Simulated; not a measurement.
The system is GaCo.

```
Ga Co
1.0
     2.87800    0.00000    0.00000
     0.00000    2.87800    0.00000
     0.00000    0.00000    2.87800
Ga Co
1 1
Direct
  0.50000 0.50000 0.50000
  0.00000 0.00000 0.00000
```

Program: an electronic-structure code. Alike in all runs: cell as given; k mesh 9 × 9 × 9.

Q: Order these runs on this cell by their pressure, lowest first.
A. level RPBE+D3(BJ)-ATM+U; potentials or basis built-in PAW; spin collinear, ferromagnetic start; U Co d U = 6.2 eV; cutoff (eV) 420; smearing fermi-dirac 0.15 eV; hubbard projectors ortho-atomic; double counting fll; other keys scf.mixing.preconditioner = local_kerker
B. level PBE+D4+U; potentials or basis PseudoDojo standard (PBE files); spin collinear, ferromagnetic start; U Co d U = 8 eV; cutoff (eV) 1306; smearing cold 0.15 eV; hubbard projectors ortho-atomic; double counting fll
C. level LDA+D3(BJ)-ATM+U; potentials or basis built-in PAW; spin non-collinear, ferromagnetic start, SOC; U Co d U = 7.0 eV; cutoff (eV) 420; smearing gaussian 0.025 eV; hubbard projectors all-electron-ortho-atomic; double counting amf; other keys hamiltonian.dispersion = d3bjatm; …

A: A (3.8 GPa), C (15.8 GPa), B (33.0 GPa).

Caveats: the magnetic or orbital state may not be the lowest; pairwise dispersion overbinds metals, which lowers pressure and volume; the U is typed as a test and isn't derived for this compound; the PAW data sets come from PBE, with cores solved anew for the run's functional, which leaves a small shift of forces and pressure (some runs); the pressure on the cell as given is tens of GPa (some runs); moments are unreliable in this version under spin-orbit coupling with a hybrid or U, so they aren't listed (some runs); the dispersion damping was fitted for another functional or another form of the correction (some runs).

Time and hardware: 3 timed runs behind this (inputs of 2 atoms) took 24 s to 1.9 min of wall time each, on one thread of Arm Neoverse V1. Launch command: `dft run input.yaml --threads 1 --pin off --max-ram 2560MiB --backend cpu --events-out ev --progress --plain --runs-dir out`. The hosts were shared, so the times are rough. The program was a development build.
